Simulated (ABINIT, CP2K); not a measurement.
This is a calculation of MnPt2 for CP2K 2026.2. Atoms were shifted at random by some hundredths of an Å from the given cell, which wasn't relaxed again for these runs. The cell comes from a database or a generator and needn't be the stable form of this composition.

File mnpt2_scf.inp:

```
&GLOBAL
  PROJECT mnpt2_scf
  RUN_TYPE ENERGY_FORCE
  PRINT_LEVEL LOW
&END GLOBAL
&FORCE_EVAL
  METHOD QS
  STRESS_TENSOR ANALYTICAL
  &DFT
    BASIS_SET_FILE_NAME BASIS_MOLOPT_UCL
    POTENTIAL_FILE_NAME GTH_POTENTIALS
    UKS T
    MULTIPLICITY 6
    &MGRID
      CUTOFF 500
      REL_CUTOFF 60
      NGRIDS 5
    &END MGRID
    &QS
      METHOD GPW
      EPS_DEFAULT 1.0E-10
    &END QS
    &KPOINTS
      SCHEME MONKHORST-PACK 11 11 4
      GAMMA_CENTERED T
      SYMMETRY T
      SYMMETRY_BACKEND SPGLIB
    &END KPOINTS
    &SCF
      SCF_GUESS ATOMIC
      EPS_SCF 1.0E-6
      MAX_SCF 150
      ADDED_MOS 21 26
      CHOLESKY OFF
      EPS_EIGVAL 1.0E-7
      &DIAGONALIZATION ON
        ALGORITHM STANDARD
      &END DIAGONALIZATION
      &MIXING ON
        METHOD PULAY_MIXING
        ALPHA 0.4
        BETA 1.5
        NBUFFER 6
      &END MIXING
      &SMEAR ON
        METHOD FERMI_DIRAC
        ELECTRONIC_TEMPERATURE [K] 580.226
      &END SMEAR
    &END SCF
    &XC
      &XC_FUNCTIONAL PBE
      &END XC_FUNCTIONAL
    &END XC
    &PRINT
      &KPOINTS ON
      &END KPOINTS
      &MULLIKEN ON
      &END MULLIKEN
      &MO ON
        ENERGIES T
        OCCUPATION_NUMBERS T
        &EACH
          QS_SCF 0
        &END EACH
        ADD_LAST NUMERIC
      &END MO
      &LOWDIN ON
      &END LOWDIN
      &HIRSHFELD ON
        SHAPE_FUNCTION DENSITY
      &END HIRSHFELD
    &END PRINT
  &END DFT
  &SUBSYS
    &CELL
      A 2.8584044518 0.0000000000 0.0000000000
      B -1.4292022259 2.4754508696 0.0000000000
      C 0.0000000000 0.0000000000 6.5325040000
      PERIODIC XYZ
    &END CELL
    &COORD
      Pt  1.4108126809 0.8661231275 2.0591693784
      Pt  0.0312823783 1.6535467210 4.4467081353
      Mn  -0.0486857738 -0.0683595758 -0.0381890184
    &END COORD
    &KIND Pt
      BASIS_SET TZVP-MOLOPT-SR-GTH-q18
      POTENTIAL GTH-PBE-q18
    &END KIND
    &KIND Mn
      BASIS_SET TZVP-MOLOPT-SR-GTH-q15
      POTENTIAL GTH-PBE-q15
      MAGNETIZATION 4.0
    &END KIND
    &PRINT
      &ATOMIC_COORDINATES ON
      &END ATOMIC_COORDINATES
      &CELL ON
      &END CELL
    &END PRINT
  &END SUBSYS
  &PRINT
    &FORCES ON
    &END FORCES
    &STRESS_TENSOR ON
    &END STRESS_TENSOR
  &END PRINT
&END FORCE_EVAL
```

Potentials or basis: GTH_POTENTIALS Pt GTH-PBE-q18, Mn GTH-PBE-q15; TZVP-MOLOPT-SR-GTH basis.

Run with:

```sh
$ OMP_NUM_THREADS=1 cp2k.psmp -i mnpt2_scf.inp -o mnpt2_scf.out
```

**Question.** Set up the same calculation for ABINIT 10.8.3 (patched build). Potentials or basis there: JTH PAW PBE v2.0, cutoff 707 eV.

**Answer.** As run (cutoffs and basis follow the program's own potentials, and thresholds, step limits or extra output files can differ):

The input run.abi:

```
# Pseudopotentials
pp_dirpath "./"
pseudos "Pt.GGA_PBE-JTH.xml, Mn.GGA_PBE-JTH.xml"

# Structure
acell 5.4016015673 5.4016015674 12.344643468
rprim
     1.0000000000     0.0000000000     0.0000000000
    -0.5000000000     0.8660254038     0.0000000000
     0.0000000000     0.0000000000     1.0000000000
ntypat 2
znucl 78 25
natom 3
typat 1 1 2
xred
     0.6685090000     0.3498850000     0.3152190000
     0.3449330000     0.6679780000     0.6807050000
    -0.0308400000    -0.0276150000    -0.0058460000
chkprim 0
chksymtnons 0
tolsym 1.0e-6

# Plane-wave basis
ecut 26.0
pawecutdg 48.0
pawxcdev 0

# k points
kptopt 1
ngkpt 11 11 4
nshiftk 1
shiftk 0.0 0.0 0.0

# Exchange and correlation
ixc 11

# Bands and occupations
nband 23
occopt 3
tsmear 0.05 eV

# Spin
nsppol 2
spinat
     0.0000000000     0.0000000000     0.0000000000
     0.0000000000     0.0000000000     0.0000000000
     0.0000000000     0.0000000000     4.0000000000

# SCF cycle
nstep 100
tolvrs 1.0e-9

# Output
iomode 3
prtwf 0
prteig 0
prtebands 0
enunit 2
prtden 1
prtvha 1
prtvclmb 1
prtpot 1
```

Potentials or basis: JTH PAW PBE v2.0.

The run is started by

```sh
$ mpirun --bind-to none -np 4 abinit run.abi > log 2>&1
```

Both were run:

|  | CP2K | ABINIT |
| --- | --- | --- |
| Pressure | 0.4 GPa | 0.1 GPa |
| Largest force | 0.470 eV/Å | 0.442 eV/Å |
| Net moment | 4.67 μB per cell | 4.57 μB per cell |

The potentials hold 51 and 35 valence electrons a cell.

The magnetic state is the one that the start led to; the real crystal's order can differ.

Pressure is positive in compression.

Wall time with 3 atoms in the input: PBE single point in ABINIT, 8.2 min on 4 MPI ranks of Arm Neoverse V2. Time covers all that its run computed. The hosts were shared, so the times are rough.
